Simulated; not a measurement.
# Two states of KCrS₂

```
S K Cr
1.0
     1.81822    1.04975    7.08928
    -1.81822    1.04975    7.08928
     0.00000   -4.19900   14.17857
S K Cr
4 2 2
Direct
  0.27600 0.27600 0.13800
  0.27600 0.27600 0.63800
  0.72400 0.72400 0.36200
  0.72400 0.72400 0.86200
  0.50000 0.50000 0.25000
  0.50000 0.50000 0.75000
  0.00000 0.00000 0.00000
  0.00000 0.00000 0.50000
```

The numbers come from plane-wave PAW DFT: r2SCAN, 500 eV, 6×6×3 Γ-centred k points, fermi-dirac occupations (width 0.1 eV). Nothing was relaxed.

State A: Cr7 up, Cr8 down (collinear spin). State B: Cr7 up, Cr8 up (collinear spin).

Q: Compare the two self-consistent states.

A: State B is lower by 12.8 meV an atom at zero smearing.

```json
{"state": "A", "free energy (meV/atom)": "12.8", "largest moment in a small sphere (μB)": "2.73", "net moment (μB/cell)": "0.00", "gap on mesh (eV)": "2.11", "pressure (GPa)": "1.4", "largest force (eV/Å)": "0.63"}
{"state": "B", "free energy (meV/atom)": "0.0", "largest moment in a small sphere (μB)": "2.81", "net moment (μB/cell)": "6.00", "gap on mesh (eV)": "2.08", "pressure (GPa)": "1.4", "largest force (eV/Å)": "0.54"}
```

Origin: a database entry at a rescaled volume. Caveats: an odd or shifted mesh can miss the band edges, so this level's true gap may be smaller.

Two timed runs behind this (inputs of 8 atoms) took 2.8 min of wall time each, on one thread (processor not recorded). The program was a development build.
